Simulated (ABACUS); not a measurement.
ZnSe (Stilleite):

```
Se Zn
1.0
     0.00000    2.83380    2.83380
     2.83380    0.00000    2.83380
     2.83380    2.83380    0.00000
Se Zn
1 1
Direct
  0.25000 0.25000 0.25000
  0.00000 0.00000 0.00000
```

Base run:

```yaml
Program: ABACUS 3.10.1
Functional: BP86
Potentials_or_basis: PseudoDojo NC SR 0.5 PBE stringent
Cutoff: 1429 eV
Density_cutoff: 5714 eV
Basis: plane waves
k_mesh: 6 × 6 × 6
Occupations: fermi-dirac, width 0.05 eV
Spin: no spin polarisation
```

Its results: band gap on the k mesh 1.22 eV, direct.

Problem. The run is repeated on the same cell with these changes: functional from BP86 to PBE; potentials or basis from PseudoDojo NC SR 0.5 PBE stringent to GBRV ultrasoft 1.5 PBE; cutoff from 1429 eV to 544 eV; density cutoff from 5714 eV to 4354 eV; valence electrons from 44 to 26. What comes out?

Solution. Band gap on the k mesh 1.28 eV, direct.

A k mesh can miss the band edges.

Not every run made on this cell is shown here.

Wall-clock times with 2 atoms in the input: BP86 band structure, 14 s on 4 MPI ranks of Intel Xeon Platinum 8375C (Ice Lake); PBE band structure, 16 s on 4 MPI ranks of Intel Xeon Platinum 8488C (Sapphire Rapids). Each time covers all that its run computed. The hosts were shared, so the times are rough.
